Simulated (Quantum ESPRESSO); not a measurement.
# TiOs (P1) in Quantum ESPRESSO: real-space fields with B86bPBE

Aim: the real-space fields of TiOs with B86bPBE.

All numbers are computed with Quantum ESPRESSO 7.5; they aren't measurements. Logs are shortened: lines on timing, memory, paths and dates and some standing lists are left out, and cuts for length are marked.

## (1) Starting point

The typed cell holds 2 atoms: a = 3.080 Å, b = 3.080 Å, c = 3.080 Å, α = 90.00°, β = 90.00°, γ = 90.00°.

## (2) Real-space fields, B86bPBE

Input file pw.in:

```
&CONTROL
  calculation = 'scf'
  prefix = 'pwscf'
  outdir = './tmp'
  pseudo_dir = './pseudo'
  tprnfor = .true.
  tstress = .true.
  disk_io = 'low'
/
&SYSTEM
  ibrav = 0
  nat = 2
  ntyp = 2
  ecutwfc = 36
  ecutrho = 216
  nbnd = 16
  input_dft = 'b86bpbe'
  occupations = 'smearing'
  smearing = 'mv'
  degauss = 0.01469973
/
&ELECTRONS
  conv_thr = 4d-10
  electron_maxstep = 120
  mixing_beta = 0.5
/
ATOMIC_SPECIES
Ti    47.8670 Ti.GGA_PBE-JTH.UPF
Os   190.2300 Os.GGA_PBE-JTH.UPF
CELL_PARAMETERS angstrom
   3.0800000000    0.0000000000    0.0000000000
   0.0000000000    3.0800000000    0.0000000000
   0.0000000000    0.0000000000    3.0800000000
ATOMIC_POSITIONS crystal
Ti     0.4752970400    0.5132766100    0.4987593600
Os     0.0247029600    0.9867233900    0.0012406400
K_POINTS automatic
9 9 9 0 0 0
```

Input file pp_density.in:

```
&INPUTPP
  prefix = 'pwscf'
  outdir = './tmp'
  filplot = 'density.dat'
  plot_num = 0
/
&PLOT
  nfile = 1
  filepp(1) = 'density.dat'
  iflag = 3
  output_format = 6
  fileout = 'density.cube'
/
```

Input file pp_potential.in:

```
&INPUTPP
  prefix = 'pwscf'
  outdir = './tmp'
  filplot = 'potential.dat'
  plot_num = 11
/
&PLOT
  nfile = 1
  filepp(1) = 'potential.dat'
  iflag = 3
  output_format = 6
  fileout = 'potential.cube'
/
```

Input file pp_potential_ks.in:

```
&INPUTPP
  prefix = 'pwscf'
  outdir = './tmp'
  filplot = 'potential_ks.dat'
  plot_num = 1
/
&PLOT
  nfile = 1
  filepp(1) = 'potential_ks.dat'
  iflag = 3
  output_format = 6
  fileout = 'potential_ks.cube'
/
```

Potentials or basis: JTH 2.0 PBE.

Run with:

```
> OMP_NUM_THREADS=1 pw.x -in pw.in > pw.out
> OMP_NUM_THREADS=1 pp.x -in pp_density.in > pp_density.out
> OMP_NUM_THREADS=1 pp.x -in pp_potential.in > pp_potential.out
> OMP_NUM_THREADS=1 pp.x -in pp_potential_ks.in > pp_potential_ks.out
```

pw.out:

```text
This program is part of the open-source Quantum ESPRESSO suite
     for quantum simulation of materials; please cite
         "P. Giannozzi et al., J. Phys.:Condens. Matter 21 395502 (2009);
         "P. Giannozzi et al., J. Phys.:Condens. Matter 29 465901 (2017);
         "P. Giannozzi et al., J. Chem. Phys. 152 154105 (2020);
     in publications or presentations arising from this work. More details at

     file Ti.GGA_PBE-JTH.UPF: wavefunction(s)  4S 3P 0P 3D 0D renormalized
     file Os.GGA_PBE-JTH.UPF: wavefunction(s)  6S 0S 0P 0P 5D 0D renormalized

     IMPORTANT: XC functional enforced from input :
     Exchange-correlation= B86BPBE
                           (   1   4  22   4   0   0   0)
     Any further DFT definition will be discarded
     Please, verify this is what you really want

     G-vector sticks info
     --------------------
     sticks:   dense  smooth     PW     G-vecs:    dense   smooth      PW
     Sum         593     385    129                10635     5743    1045

     Using Slab Decomposition

     bravais-lattice index     =            0
     lattice parameter (alat)  =       5.8204  a.u.
     unit-cell volume          =     197.1736 (a.u.)^3
     number of atoms/cell      =            2
     number of atomic types    =            2
     number of electrons       =        20.00
     number of Kohn-Sham states=           16
     kinetic-energy cutoff     =      36.0000  Ry
     charge density cutoff     =     216.0000  Ry
     scf convergence threshold =      4.0E-10
     mixing beta               =       0.5000
     number of iterations used =            8  plain     mixing
     Exchange-correlation= B86BPBE
                           (   1   4  22   4   0   0   0)

     celldm(1)=   5.820356  celldm(2)=   0.000000  celldm(3)=   0.000000
     celldm(4)=   0.000000  celldm(5)=   0.000000  celldm(6)=   0.000000

     crystal axes: (cart. coord. in units of alat)
               a(1) = (   1.000000   0.000000   0.000000 )
               a(2) = (   0.000000   1.000000   0.000000 )
               a(3) = (   0.000000   0.000000   1.000000 )

     reciprocal axes: (cart. coord. in units 2 pi/alat)
               b(1) = (  1.000000  0.000000  0.000000 )
               b(2) = (  0.000000  1.000000  0.000000 )
               b(3) = (  0.000000  0.000000  1.000000 )

     PseudoPot. # 1 for Ti read from file:
     Ti.GGA_PBE-JTH.UPF
     Pseudo is Projector augmented-wave + core cor, Zval = 12.0
     Generated using ATOMPAW code
     Shape of augmentation charge: BESSEL
     Using radial grid of 1024 points,  6 beta functions with:
                l(1) =   0
                l(2) =   0
                l(3) =   1
                l(4) =   1
                l(5) =   2
                l(6) =   2
     Q(r) pseudized with 0 coefficients

     PseudoPot. # 2 for Os read from file:
     Os.GGA_PBE-JTH.UPF
     Pseudo is Projector augmented-wave + core cor, Zval =  8.0
     Generated using ATOMPAW code
     Shape of augmentation charge: SINC**2
     Using radial grid of 1124 points,  6 beta functions with:
                l(1) =   0
                l(2) =   0
                l(3) =   1
                l(4) =   1
                l(5) =   2
                l(6) =   2
     Q(r) pseudized with 0 coefficients

     atomic species   valence    mass     pseudopotential
     Ti               12.00    47.86700     Ti( 1.00)
     Os                8.00   190.23000     Os( 1.00)

     No symmetry found

   Cartesian axes

     site n.     atom                  positions (alat units)
         1        Ti     tau(   1) = (   0.4752970   0.5132766   0.4987594  )
         2        Os     tau(   2) = (   0.0247030   0.9867234   0.0012406  )

     number of k points=   365  Marzari-Vanderbilt smearing, width (Ry)=  0.0147

     Number of k-points >= 100: set verbosity='high' to print them.

     Dense  grid:    10635 G-vectors     FFT dimensions: (  27,  27,  27)

     Smooth grid:     5743 G-vectors     FFT dimensions: (  24,  24,  24)

     Check: negative core charge=   -0.000024

     Initial potential from superposition of free atoms

     starting charge      19.9957, renormalised to      20.0000
     Starting wfcs are   36 randomized atomic wfcs

     Self-consistent Calculation

     iteration #  1     ecut=    36.00 Ry     beta= 0.50
     Davidson diagonalization with overlap
     ethr =  1.00E-02,  avg # of iterations =  2.6

     total energy              =    -884.43321721 Ry
     estimated scf accuracy    <       0.42657954 Ry

     iteration #  2     ecut=    36.00 Ry     beta= 0.50
     Davidson diagonalization with overlap
     ethr =  2.13E-03,  avg # of iterations =  2.3

     total energy              =    -884.29487559 Ry
     estimated scf accuracy    <       1.74576894 Ry

     iteration #  3     ecut=    36.00 Ry     beta= 0.50
     Davidson diagonalization with overlap
     ethr =  2.13E-03,  avg # of iterations =  1.4

     total energy              =    -884.50051853 Ry
     estimated scf accuracy    <       0.14762461 Ry

     iteration #  4     ecut=    36.00 Ry     beta= 0.50
     Davidson diagonalization with overlap
     ethr =  7.38E-04,  avg # of iterations =  1.2

     total energy              =    -884.50305983 Ry
     estimated scf accuracy    <       0.00542204 Ry

     iteration #  5     ecut=    36.00 Ry     beta= 0.50
     Davidson diagonalization with overlap
     ethr =  2.71E-05,  avg # of iterations =  4.3

     total energy              =    -884.50433184 Ry
     estimated scf accuracy    <       0.00081079 Ry

     iteration #  6     ecut=    36.00 Ry     beta= 0.50
     Davidson diagonalization with overlap
     ethr =  4.05E-06,  avg # of iterations =  2.4

     total energy              =    -884.50442725 Ry
     estimated scf accuracy    <       0.00024369 Ry

     iteration #  7     ecut=    36.00 Ry     beta= 0.50
     Davidson diagonalization with overlap
     ethr =  1.22E-06,  avg # of iterations =  2.0

     total energy              =    -884.50447992 Ry
     estimated scf accuracy    <       0.00001379 Ry

     iteration #  8     ecut=    36.00 Ry     beta= 0.50
     Davidson diagonalization with overlap
     ethr =  6.90E-08,  avg # of iterations =  2.0

     total energy              =    -884.50448283 Ry
     estimated scf accuracy    <       0.00000028 Ry

     iteration #  9     ecut=    36.00 Ry     beta= 0.50
     Davidson diagonalization with overlap
     ethr =  1.39E-09,  avg # of iterations =  4.0

     total energy              =    -884.50448304 Ry
     estimated scf accuracy    <       0.00000010 Ry

     iteration # 10     ecut=    36.00 Ry     beta= 0.50
     Davidson diagonalization with overlap
     ethr =  4.89E-10,  avg # of iterations =  1.4

     total energy              =    -884.50448306 Ry
     estimated scf accuracy    <          2.9E-09 Ry

     iteration # 11     ecut=    36.00 Ry     beta= 0.50
     Davidson diagonalization with overlap
     ethr =  1.43E-11,  avg # of iterations =  3.1

     End of self-consistent calculation

     Number of k-points >= 100: set verbosity='high' to print the bands.

     the Fermi energy is    17.2827 ev

!    total energy              =    -884.50448306 Ry
     total all-electron energy =      -884.504483 Ry
     estimated scf accuracy    <          3.8E-10 Ry
     smearing contrib. (-TS)   =      -0.00008242 Ry
     internal energy E=F+TS    =    -884.50440064 Ry

     The total energy is F=E-TS. E is the sum of the following terms:
     one-electron contribution =     -18.52568498 Ry
     hartree contribution      =      24.01459254 Ry
     xc contribution           =     -26.63138727 Ry
     ewald contribution        =    -127.63196172 Ry
     one-center paw contrib.   =    -735.72995919 Ry

     convergence has been achieved in  11 iterations

     Forces acting on atoms (cartesian axes, Ry/au):

     atom    1 type  1   force =     0.04413446   -0.02395754    0.00225020
     atom    2 type  2   force =    -0.04413446    0.02395754   -0.00225020

     Total force =     0.071090     Total SCF correction =     0.000005

     Computing stress (Cartesian axis) and pressure

          total   stress  (Ry/bohr**3)                   (kbar)     P=       80.64
   0.00050022  -0.00007559   0.00000739           73.58      -11.12        1.09
  -0.00007559   0.00055952  -0.00000441          -11.12       82.31       -0.65
   0.00000739  -0.00000441   0.00058479            1.09       -0.65       86.03

=------------------------------------------------------------------------------=
   JOB DONE.
=------------------------------------------------------------------------------=
```

pp_density.out:

```text
This program is part of the open-source Quantum ESPRESSO suite
     for quantum simulation of materials; please cite
         "P. Giannozzi et al., J. Phys.:Condens. Matter 21 395502 (2009);
         "P. Giannozzi et al., J. Phys.:Condens. Matter 29 465901 (2017);
         "P. Giannozzi et al., J. Chem. Phys. 152 154105 (2020);
     in publications or presentations arising from this work. More details at

     file Ti.GGA_PBE-JTH.UPF: wavefunction(s)  4S 3P 0P 3D 0D renormalized
     file Os.GGA_PBE-JTH.UPF: wavefunction(s)  6S 0S 0P 0P 5D 0D renormalized

     IMPORTANT: XC functional enforced from input :
     Exchange-correlation= B86BPBE
                           (   1   4  22   4   0   0   0)
     Any further DFT definition will be discarded
     Please, verify this is what you really want

     G-vector sticks info
     --------------------
     sticks:   dense  smooth     PW     G-vecs:    dense   smooth      PW
     Sum         593     385    129                10635     5743    1045

     Using Slab Decomposition

     Check: negative core charge=   -0.000024

     Calling punch_plot, plot_num =   0
     Writing data to file  density.dat
     Reading data from file  density.dat

     Writing data to be plotted to file density.cube
     Plot Type: 3D                     Output format: Gaussian cube

=------------------------------------------------------------------------------=
   JOB DONE.
=------------------------------------------------------------------------------=
```

It took 68 s on 1 thread of AMD EPYC 7R13 (Zen 3), shared host; peak memory 0.14 GiB.

Results:

```
Free energy            : -12034.2966 eV
Pressure               : 8.1 GPa
Largest force          : 1.292 eV/Å
Band gap on the k mesh : none (metal or under the smearing width)
```

Forces on the atoms (eV/Å):
```
Ti   1.135 -0.616  0.058
Os  -1.135  0.616 -0.058
```

Caveat: the potentials were made for another functional, which shifts forces and pressure; the cutoff is low for these files, which shifts pressure and relaxed volume.

## (3) The reference run

An earlier run on the cell as given: functional PBE; potentials or basis SSSP 1.3 efficiency PBE; cutoff 748 eV; density cutoff 5987 eV; k mesh 9 × 9 × 9; occupations fermi-dirac, width 0.05 eV; no spin polarisation.

* Pressure: 6.1 GPa
* Largest force: 1.293 eV/Å
* Band gap on the k mesh: none (metal or under the smearing width)
